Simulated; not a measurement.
Crystal: BeSe.

```
CELL_PARAMETERS angstrom
0.00000 2.53500 2.53500
2.53500 0.00000 2.53500
2.53500 2.53500 0.00000
ATOMIC_POSITIONS crystal
Se 0.75000 0.75000 0.75000
Be 0.00000 0.00000 0.00000
```

| Item | Value |
| --- | --- |
| Program | unnamed code |
| Task | relaxation of cell and atoms |
| Functional | HSE03 |
| Potentials or basis | built-in PAW |
| Cutoff | 420 eV (not typed: the program's choice for these potentials) |
| k mesh | 5 × 5 × 5 |
| Occupations | fermi-dirac, width 0.05 eV |
| Spin | no spin polarisation |

At the start: volume 16.29 Å³/atom.

How do energy, volume and symmetry change on relaxing?

It ends after 5 steps and the volume is 17.10 Å³/atom (+5.0 %); space group F-43m (No. 216, to 0.05 Å).

Step by step:
| step | energy change (eV) | largest force (eV/Å) | volume (Å³) |
| --- | --- | --- | --- |
| 1 | 0.0000 | 0.0000 | 32.58 |
| 2 | -0.0197 | 0.0000 | 33.85 |
| 3 | -0.0206 | 0.0000 | 34.18 |
| 4 | -0.0206 | 0.0000 | 34.20 |
| 5 | -0.0208 | 0.0000 | 34.20 |

Final structure:
```cif
data_structure
_symmetry_space_group_name_H-M 'P 1'
_symmetry_Int_Tables_number 1
_cell_length_a 3.6434
_cell_length_b 3.6434
_cell_length_c 3.6434
_cell_angle_alpha 60.000
_cell_angle_beta 60.000
_cell_angle_gamma 60.000
_cell_volume 34.20
loop_
_atom_site_label
_atom_site_type_symbol
_atom_site_fract_x
_atom_site_fract_y
_atom_site_fract_z
_atom_site_occupancy
Se1 Se 0.75000 0.75000 0.75000 1
Be1 Be 0.00000 0.00000 0.00000 1
```

Caveat: the k mesh is coarse (spacing up to 0.43 Å⁻¹), so the values aren't converged, least of all with exact exchange; the plane-wave basis is chosen anew once the cell has moved, so the energies of steps on either side of that aren't comparable; the PAW data sets come from PBE, with cores solved anew for the run's functional, which leaves a small shift of forces and pressure.

Run time: a run of the HSE03 cell relaxation behind this (2 atoms in its input) needed 40 s of wall time on 2 threads of Arm Neoverse V1, with a peak memory of 0.73 GiB. Command: `dft run input.yaml --threads 2 --pin off --max-ram 5632MiB --backend cpu --events-out ev --progress --plain --runs-dir out`. The host was shared, so the time is rough. The program was a development build.
